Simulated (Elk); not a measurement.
**Compton profiles of BePd (Pm-3m)**

```xyz
2
Lattice="2.8130 0.0000 0.0000 0.0000 2.8130 0.0000 0.0000 0.0000 2.8130" Properties=species:S:1:pos:R:3 pbc="T T T"
Be    0.0000    0.0000    0.0000
Pd    1.4065    1.4065    1.4065
```

Conventional cell: a = 2.813 Å, b = 2.813 Å, c = 2.813 Å, α = 90.00°, β = 90.00°, γ = 90.00°. Around Be (atom 1) lie 8 Pd at 2.44 Å. Pd (atom 2) is surrounded by 8 Be at 2.44 Å.

Level of theory, where no other is named: LDA, all-electron APW+lo in Elk 11.2.3 with local patches, scalar-relativistic. k mesh 10×10×10, Fermi-Dirac smearing of 0.027 eV, RKmax 7.5. Cell and positions are as listed in the database, not relaxed.

The momentum density of the 20 electrons in bands (cores left out) is summed up to 8 bohr⁻¹ and integrated over planes: J(p) = ∬ ρ(p) d²p⊥, in electrons a cell per bohr⁻¹, impulse approximation, no correlation correction.

Problem. What are the directional profiles (Cartesian directions)?

Solution. 

```tsv
p (bohr⁻¹)	J[100]	J[110]	J[111]
0.00	6.845	6.816	7.111
0.25	6.629	6.681	6.669
0.50	6.032	6.113	5.956
0.75	4.953	4.975	4.997
1.00	4.107	4.051	4.003
1.25	3.324	3.239	3.261
1.50	2.492	2.445	2.471
1.75	1.822	1.847	1.830
2.00	1.300	1.396	1.375
2.25	1.039	1.015	1.005
2.50	0.766	0.719	0.743
2.75	0.533	0.518	0.535
3.00	0.360	0.381	0.366
3.25	0.257	0.265	0.267
3.50	0.204	0.199	0.200
3.75	0.156	0.158	0.155
4.00	0.125	0.124	0.127
```

Problem. How many electrons have |p| along the first direction under 4 bohr⁻¹?

Solution. Twice the area under J[100] is 18.73 (the cutoff trims the planes, and the coarse grid in p adds an error of a per cent or so) of 20; the rest lies at higher momentum, in the tails that orthogonality to the cores and any tightly bound shells give, or beyond the cutoff.

Known limits: this read-out of Elk was held against a second program or published values on a few crystals only; momentum cutoff trims the tails of tight shells; anisotropy of a metal carries mesh noise.

The Elk run behind this (2 atoms in its input, one SCF iteration) took 41 s on one thread of Arm Neoverse V1. The command was `OMP_NUM_THREADS=1 elk`. The host was shared, so the time is rough.
